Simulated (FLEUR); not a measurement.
# LuAgO2 (R-3m) in FLEUR: convergence with Kmax

Aim: find how far Kmax must go before the results for LuAgO2 settle, at LDA. This setting moves, with any that are tied to it; all else stays.

All numbers are computed with FLEUR MaX-R8.1 (later development tree); they aren't measurements. Logs are shortened: lines on timing, memory, paths and dates and some standing lists are left out, and cuts for length are marked.

**1. The structure**

It takes space group R-3m (No. 166, trigonal). The conventional cell has a = 3.374 Å, b = 3.374 Å, c = 18.590 Å, α = 90.00°, β = 90.00°, γ = 120.00°. Lu (site symmetry -3m) has 6 O at 2.20 Å as nearest neighbours. Ag (site symmetry -3m) has 2 O at 2.07 Å as nearest neighbours. O (site symmetry 3m) is surrounded by 1 Ag at 2.07 Å and 3 Lu at 2.20 Å.

The cell comes from a database or a generator and needn't be the stable form of this composition.

**2. With Kmax 2.6**

File inp.xml:

```xml
<?xml version="1.0" encoding="UTF-8" standalone="no"?>
<fleurInput fleurInputVersion="0.39">
   <comment>
      LuAgO2                                                                                              
   </comment>
   <calculationSetup>
      <cutoffs Kmax="2.6" Gmax="16.5" GmaxXC="16.5" numbands="0"/>
      <scfLoop itmax="60" minDistance="0.00001" maxIterBroyd="15" imix="Anderson" alpha="0.05" precondParam="0.0" spinf="2.0" sdNocoIR="T"/>
      <coreElectrons ctail="T" frcor="F" kcrel="0" coretail_lmax="0"/>
      <xcFunctional name="vwn" relativisticCorrections="F"/>
      <magnetism jspins="1"/>
      <soc l_soc="F" theta="0.0" phi="0.0" spav="F"/>
      <expertModes spex="0" secvar="F"/>
      <geometryOptimization l_f="T" forcealpha="1.0" forcemix="BFGS" epsdisp="0.0005" epsforce="0.0002"/>
      <ldaU l_linMix="F" mixParam="0.05" spinf="1.0"/>
   </calculationSetup>
   <cell>
      <bzIntegration valenceElectrons="56.0" mode="hist" fermiSmearingEnergy="0.00183747">
         <kPointListSelection listName="default-1"/>
         <!-- k-points included here -->
         <xi:include xmlns:xi="http://www.w3.org/2001/XInclude" href="kpts.xml"> </xi:include>
      </bzIntegration>
      <!-- symmetry operations included here -->
      <xi:include xmlns:xi="http://www.w3.org/2001/XInclude" href="sym.xml"> </xi:include>
      <bulkLattice scale="1.0">
         <bravaisMatrix>
            <row-1>    3.1875940747686387     1.8403582972231094    11.7099353907199166</row-1>
            <row-2>   -3.1875940747686387     1.8403582972231094    11.7099353907199166</row-2>
            <row-3>    0.0000000000000000    -3.6807165942572460    11.7099353907199166</row-3>
         </bravaisMatrix>
      </bulkLattice>
   </cell>
   <atomSpecies>
[... 28 lines left out ...]
         <lo type="SCLO" l="3" n="4" eDeriv="2"/>
      </species>
      <species name="Oxygen (O)" element="O" atomicNumber="8">
         <mtSphere radius="1.41" gridPoints="471" logIncrement="0.022"/>
         <atomicCutoffs lmax="8" lnonsphr="6"/>
         <electronConfig flipSpins="F">
            <coreConfig>(1s1/2)</coreConfig>
            <valenceConfig>(2s1/2) (2p1/2) (2p3/2)</valenceConfig>
            <stateOccupation state="(2p1/2)" spinUp="0.666667" spinDown="0.666667"/>
            <stateOccupation state="(2p3/2)" spinUp="1.333333" spinDown="1.333333"/>
         </electronConfig>
         <energyParameters s="2" p="2" d="3" f="4"/>
         <lo type="SCLO" l="0" n="2" eDeriv="2"/>
         <lo type="SCLO" l="1" n="2" eDeriv="2"/>
         <lo type="SCLO" l="2" n="3" eDeriv="2"/>
      </species>
   </atomSpecies>
   <atomGroups>
      <atomGroup species="Lutetium (Lu)">
         <relPos label="                   1">1.000/2.000 1.000/2.000 1.000/2.000</relPos>
         <force calculate="T" relaxXYZ="TTT"/>
      </atomGroup>
      <atomGroup species="Silver (Ag)">
         <relPos label="                   2">.0000000000 .0000000000 .0000000000</relPos>
         <force calculate="T" relaxXYZ="TTT"/>
      </atomGroup>
      <atomGroup species="Oxygen (O)">
         <relPos label="                   3">.1111002600 .1111002600 .1111002600</relPos>
         <relPos label="                   4">-.1111002600 -.1111002600 -.1111002600</relPos>
         <force calculate="T" relaxXYZ="TTT"/>
      </atomGroup>
   </atomGroups>
   <output dos="F" band="F" slice="F">
      <checks vchk="F" cdinf="F"/>
      <bandDOS minEnergy="-.5*Htr" maxEnergy="0.5*Htr" sigma="0.015" storeEVData="T"/>
      <vacuumDOS vacdos="F" integ="F" star="F" nstars="0" locx1="0.0" locy1="0.0" locx2="0.0" locy2="0.0" nstm="0" tworkf="0.0"/>
      <unfoldingBand unfoldBand="F" supercellX="1" supercellY="1" supercellZ="1"/>
      <plotting iplot="0" polar="F">
         <plot TwoD="T" vec1="  1.0  0.0  0.0" vec2="  0.0  1.0  0.0" vec3="  0.0  0.0  1.0" zero="  0.0  0.0  0.0" file="plot"/>
      </plotting>
      <chargeDensitySlicing numkpt="0" minEigenval="0.0" maxEigenval="0.0" nnne="0" pallst="F"/>
      <specialOutput eonly="F"/>
      <moessbauerParams electricFieldGradient="T" isomerShift="T" coreHyperfine="T" valenceHyperfine="T"/>
      <magneticCircularDichroism mcd="F" energyLo="-10.0" energyUp="0.0"/>
   </output>
  <!-- We include the file relax.xml here to enable relaxations (see documentation) -->
  <xi:include xmlns:xi="http://www.w3.org/2001/XInclude" href="relax.xml"> <xi:fallback/> </xi:include>
</fleurInput>
```

File crystal.txt:

```
LuAgO2
&input cartesian=F /
1.6868021420  0.9738756708  6.1966309500
-1.6868021420  0.9738756708  6.1966309500
0.0000000000  -1.9477513415  6.1966309500
1.8897261246
1.0 1.0 1.0

4
71 0.5000000000  0.5000000000  0.5000000000
47 0.0000000000  0.0000000000  0.0000000000
8 0.1111002600  0.1111002600  0.1111002600
8 0.8888997400  0.8888997400  0.8888997400

&kpt div1=7 div2=7 div3=7 gamma=T /
```

Potentials or basis: all-electron, FLAPW.

Started as:

```bash
inpgen -f crystal.txt -profile fastHighL
# inp.xml edited to the form shown
fleur_MPI
```

The program printed:

```text
Welcome to FLEUR        (www.flapw.de)
      MaX-Release 8.1          (www.max-centre.eu)

 ========== k-point set info ==========
 Selected k-point list: default-1
 k-point list type: mesh
 7 x 7 x 7
 Number of k points: 44

 ------------Calculation Setup---------------------------
 Number of MPI-tasks      :            1
 Number of PE/node        :            1
 Number of OMP-threads    :            1
 Most efficient MPI parallelization for:
           1           2           4          11          22          44
 Additional eigenvalue parallelization possible
 Number of basis functions:          275
 Approximate size of matrices (H+S) per k-point:         0.001 GB
 --------------------------------------------------------
 Iteration:     1   Distance:      18.87281585 me/bohr^3
 Iteration:     2   Distance:      16.83111760 me/bohr^3
 Iteration:     3   Distance:      11.43908170 me/bohr^3
 Iteration:     4   Distance:       7.80274134 me/bohr^3
 Iteration:     5   Distance:       3.10664571 me/bohr^3
 Iteration:     6   Distance:       1.46402283 me/bohr^3
 Iteration:     7   Distance:       0.96648167 me/bohr^3
 Iteration:     8   Distance:       0.26451319 me/bohr^3
 Iteration:     9   Distance:       0.24980772 me/bohr^3
 Iteration:    10   Distance:       0.14205306 me/bohr^3
 Iteration:    11   Distance:       0.03784394 me/bohr^3
 Iteration:    12   Distance:       0.03136264 me/bohr^3
 Iteration:    13   Distance:       0.00947067 me/bohr^3
 Iteration:    14   Distance:       0.00225403 me/bohr^3
 Iteration:    15   Distance:       0.00068154 me/bohr^3
 Iteration:    16   Distance:       0.00060646 me/bohr^3
 Iteration:    17   Distance:       0.00039222 me/bohr^3
 Iteration:    18   Distance:       0.00012373 me/bohr^3
 Iteration:    19   Distance:       0.00004177 me/bohr^3
 Iteration:    20   Distance:       0.00001671 me/bohr^3
 Iteration:    21   Distance:       0.00000520 me/bohr^3
 Reset of history

 ********************************************************************
 Run finished successfully
 Stop message:
   Structural relaxation: new displacements generated
 ********************************************************************
```

out.xml (last iteration):

```text
<iteration numberForCurrentRun="   22" overallNumber="   22">
         <energyParameters units="Htr">
            <atomicEP atomType="1" spin="1" branch="6s" branchLowest="-1.71" branchHighest="2.58" value="0.0800030650"/>
            <atomicEP atomType="1" spin="1" branch="6p" branchLowest="-0.52" branchHighest="3.58" value="0.2060560400"/>
            <atomicEP atomType="1" spin="1" branch="5d" branchLowest="-6.50" branchHighest="1.08" value="0.2429738690"/>
[... 174 lines left out ...]
            <forceTotal atomType="1" x="0.000000" y="0.000000" z="17.564903" F_x="0.00000000" F_y="0.00000000" F_z="0.00000000"/>
            <forceTotal atomType="2" x="0.000000" y="0.000000" z="0.000000" F_x="0.00000000" F_y="0.00000000" F_z="0.00000000"/>
            <forceTotal atomType="3" x="0.000000" y="0.000000" z="3.902931" F_x="0.00000000" F_y="0.00000000" F_z="-0.02120929"/>
         </totalForcesOnRepresentativeAtoms>
      </iteration>
```

It took 1.9 min on 1 thread of Intel Xeon 6975P-C (Granite Rapids), shared host; peak memory 0.15 GiB.

Results:

- Free energy: -545138.4273 eV
- Largest force: 1.091 eV/Å
- Band gap on the k mesh: 1.37 eV, indirect (least direct gap 1.98 eV)
- Valence electrons inside the program's atomic spheres: Lu 22.58; Ag 16.57; O 4.14 (radii Lu 2.41, Ag 2.17, O 1.41 bohr)

**3. With Kmax 3**

Changes to inp.xml since step 2:

```diff
@@ -6,3 +6,3 @@
    <calculationSetup>
-      <cutoffs Kmax="2.6" Gmax="16.5" GmaxXC="16.5" numbands="0"/>
+      <cutoffs Kmax="3.0" Gmax="16.5" GmaxXC="16.5" numbands="0"/>
       <scfLoop itmax="60" minDistance="0.00001" maxIterBroyd="15" imix="Anderson" alpha="0.05" precondParam="0.0" spinf="2.0" sdNocoIR="T"/>
```

crystal.txt is that of step 2.

Potentials or basis: all-electron, FLAPW.

Started as:

```bash
inpgen -f crystal.txt -profile fastHighL
# inp.xml edited to the form shown
fleur_MPI
```

Run time: 2.1 min. Hardware: 1 thread of Intel Xeon 6975P-C (Granite Rapids), shared host; peak memory 0.15 GiB.

What came out:

```
Free energy                                           : -545156.8383 eV
Largest force                                         : 0.311 eV/Å
Band gap on the k mesh                                : 1.81 eV, indirect (least direct gap 2.31 eV)
Valence electrons inside the program's atomic spheres : Lu 22.63; Ag 16.74; O 4.32 (radii Lu 2.41, Ag 2.17, O 1.41 bohr)
```

**4. With Kmax 3.4**

Changes to inp.xml since step 3:

```diff
@@ -6,3 +6,3 @@
    <calculationSetup>
-      <cutoffs Kmax="3.0" Gmax="16.5" GmaxXC="16.5" numbands="0"/>
+      <cutoffs Kmax="3.4" Gmax="16.5" GmaxXC="16.5" numbands="0"/>
       <scfLoop itmax="60" minDistance="0.00001" maxIterBroyd="15" imix="Anderson" alpha="0.05" precondParam="0.0" spinf="2.0" sdNocoIR="T"/>
```

crystal.txt is that of step 3.

Started as:

```bash
inpgen -f crystal.txt -profile fastHighL
# inp.xml edited to the form shown
fleur_MPI
```

It took 2.5 min on 1 thread of Intel Xeon 6975P-C (Granite Rapids), shared host; peak memory 0.15 GiB.

Results:

| Property | Result |
| --- | --- |
| Free energy | -545165.0282 eV |
| Largest force | 0.309 eV/Å |
| Band gap on the k mesh | 2.05 eV, indirect (least direct gap 2.70 eV) |
| Valence electrons inside the program's atomic spheres | Lu 22.66; Ag 16.81; O 4.43 (radii Lu 2.41, Ag 2.17, O 1.41 bohr) |

**5. With Kmax 3.8**

Changes to inp.xml since step 4:

```diff
@@ -6,3 +6,3 @@
    <calculationSetup>
-      <cutoffs Kmax="3.4" Gmax="16.5" GmaxXC="16.5" numbands="0"/>
+      <cutoffs Kmax="3.8" Gmax="16.5" GmaxXC="16.5" numbands="0"/>
       <scfLoop itmax="60" minDistance="0.00001" maxIterBroyd="15" imix="Anderson" alpha="0.05" precondParam="0.0" spinf="2.0" sdNocoIR="T"/>
```

crystal.txt is that of step 4.

Started as:

```bash
inpgen -f crystal.txt -profile fastHighL
# inp.xml edited to the form shown
fleur_MPI
```

Wall time 3.2 min (1 thread of Intel Xeon 6975P-C (Granite Rapids), shared host); peak memory 0.16 GiB.

Results:

```
Free energy                                           : -545168.2712 eV
Largest force                                         : 0.377 eV/Å
Band gap on the k mesh                                : 2.07 eV, indirect (least direct gap 2.74 eV)
Valence electrons inside the program's atomic spheres : Lu 22.67; Ag 16.84; O 4.48 (radii Lu 2.41, Ag 2.17, O 1.41 bohr)
```

**6. With Kmax 4.2**

Changes to inp.xml since step 5:

```diff
@@ -6,3 +6,3 @@
    <calculationSetup>
-      <cutoffs Kmax="3.8" Gmax="16.5" GmaxXC="16.5" numbands="0"/>
+      <cutoffs Kmax="4.2" Gmax="16.5" GmaxXC="16.5" numbands="0"/>
       <scfLoop itmax="60" minDistance="0.00001" maxIterBroyd="15" imix="Anderson" alpha="0.05" precondParam="0.0" spinf="2.0" sdNocoIR="T"/>
```

crystal.txt is that of step 5.

Potentials or basis: all-electron, FLAPW.

Started as:

```bash
inpgen -f crystal.txt -profile fastHighL
# inp.xml edited to the form shown
fleur_MPI
```

It took 3.9 min on 1 thread of Intel Xeon 6975P-C (Granite Rapids), shared host; peak memory 0.16 GiB.

Results:

```yaml
Free_energy: -545169.5016 eV
Largest_force: 0.366 eV/Å
Band_gap_on_the_k_mesh: 2.12 eV, indirect (least direct gap 2.80 eV)
Valence_electrons_inside_the_program's_atomic_spheres: Lu 22.67; Ag 16.85; O 4.51 (radii Lu 2.41, Ag 2.17, O 1.41 bohr)
```

**7. With Kmax 4.6**

Changes to inp.xml since step 6:

```diff
@@ -6,3 +6,3 @@
    <calculationSetup>
-      <cutoffs Kmax="4.2" Gmax="16.5" GmaxXC="16.5" numbands="0"/>
+      <cutoffs Kmax="4.6" Gmax="16.5" GmaxXC="16.5" numbands="0"/>
       <scfLoop itmax="60" minDistance="0.00001" maxIterBroyd="15" imix="Anderson" alpha="0.05" precondParam="0.0" spinf="2.0" sdNocoIR="T"/>
```

crystal.txt is that of step 6.

Started as:

```bash
inpgen -f crystal.txt -profile fastHighL
# inp.xml edited to the form shown
fleur_MPI
```

Wall time 5.1 min (1 thread of Intel Xeon 6975P-C (Granite Rapids), shared host); peak memory 0.16 GiB.

Results:

| Property | Result |
| --- | --- |
| Free energy | -545169.9454 eV |
| Largest force | 0.377 eV/Å |
| Band gap on the k mesh | 2.12 eV, indirect (least direct gap 2.80 eV) |
| Valence electrons inside the program's atomic spheres | Lu 22.67; Ag 16.85; O 4.52 (radii Lu 2.41, Ag 2.17, O 1.41 bohr) |

**8. With Kmax 5**

Changes to inp.xml since step 7:

```diff
@@ -6,3 +6,3 @@
    <calculationSetup>
-      <cutoffs Kmax="4.6" Gmax="16.5" GmaxXC="16.5" numbands="0"/>
+      <cutoffs Kmax="5.0" Gmax="16.5" GmaxXC="16.5" numbands="0"/>
       <scfLoop itmax="60" minDistance="0.00001" maxIterBroyd="15" imix="Anderson" alpha="0.05" precondParam="0.0" spinf="2.0" sdNocoIR="T"/>
```

crystal.txt is that of step 7.

Started as:

```bash
inpgen -f crystal.txt -profile fastHighL
# inp.xml edited to the form shown
fleur_MPI
```

Run time: 6.9 min. Hardware: 1 thread of Intel Xeon 6975P-C (Granite Rapids), shared host; peak memory 0.16 GiB.

Results:

```
Free energy                                           : -545170.1053 eV
Largest force                                         : 0.388 eV/Å
Band gap on the k mesh                                : 2.12 eV, indirect (least direct gap 2.81 eV)
Valence electrons inside the program's atomic spheres : Lu 22.67; Ag 16.86; O 4.52 (radii Lu 2.41, Ag 2.17, O 1.41 bohr)
```

**9. With Kmax 5.5**

Changes to inp.xml since step 8:

```diff
@@ -6,3 +6,3 @@
    <calculationSetup>
-      <cutoffs Kmax="5.0" Gmax="16.5" GmaxXC="16.5" numbands="0"/>
+      <cutoffs Kmax="5.5" Gmax="16.5" GmaxXC="16.5" numbands="0"/>
       <scfLoop itmax="60" minDistance="0.00001" maxIterBroyd="15" imix="Anderson" alpha="0.05" precondParam="0.0" spinf="2.0" sdNocoIR="T"/>
```

crystal.txt is that of step 8.

Potentials or basis: all-electron, FLAPW.

Started as:

```bash
inpgen -f crystal.txt -profile fastHighL
# inp.xml edited to the form shown
fleur_MPI
```

It took 11 min on 1 thread of Intel Xeon 6975P-C (Granite Rapids), shared host; peak memory 0.18 GiB.

Results:

* Free energy: -545170.1689 eV
* Largest force: 0.388 eV/Å
* Band gap on the k mesh: 2.12 eV, indirect (least direct gap 2.81 eV)
* Valence electrons inside the program's atomic spheres: Lu 22.67; Ag 16.86; O 4.52 (radii Lu 2.41, Ag 2.17, O 1.41 bohr)

**10. The series at a glance**

```
Kmax  energy less the tightest run, at zero smearing (meV/atom)  largest force (eV/Å)  gap on the mesh (eV)  SCF cycles  CPU time (s)  peak memory (GiB)
 2.6                                                    7935.40                 1.091                 1.369          22           110               0.15
   3                                                    3332.66                 0.311                 1.805          21           120               0.15
 3.4                                                    1285.17                 0.309                 2.047          21           150               0.15
 3.8                                                     474.42                 0.377                 2.074          21           190               0.16
 4.2                                                     166.83                 0.366                 2.115          21           230               0.16
 4.6                                                      55.88                 0.377                 2.119          21           310               0.16
   5                                                      15.91                 0.388                 2.123          21           410               0.16
 5.5                                                       0.00                 0.388                 2.124          21           630               0.18
```

Against the tightest run, the largest force stays within 0.005 eV/Å from 5 on; the gap on the mesh stays within 0.01 eV from 4.2 on. Not settled before the last step: the energy (to 1 meV/atom). The tightest run that finished is the yardstick and may itself not be fully converged.

Caveats: spin-orbit coupling is left out, which moves the levels of the heavy elements; an odd mesh through Γ misses points on the zone boundary, where band edges often lie.
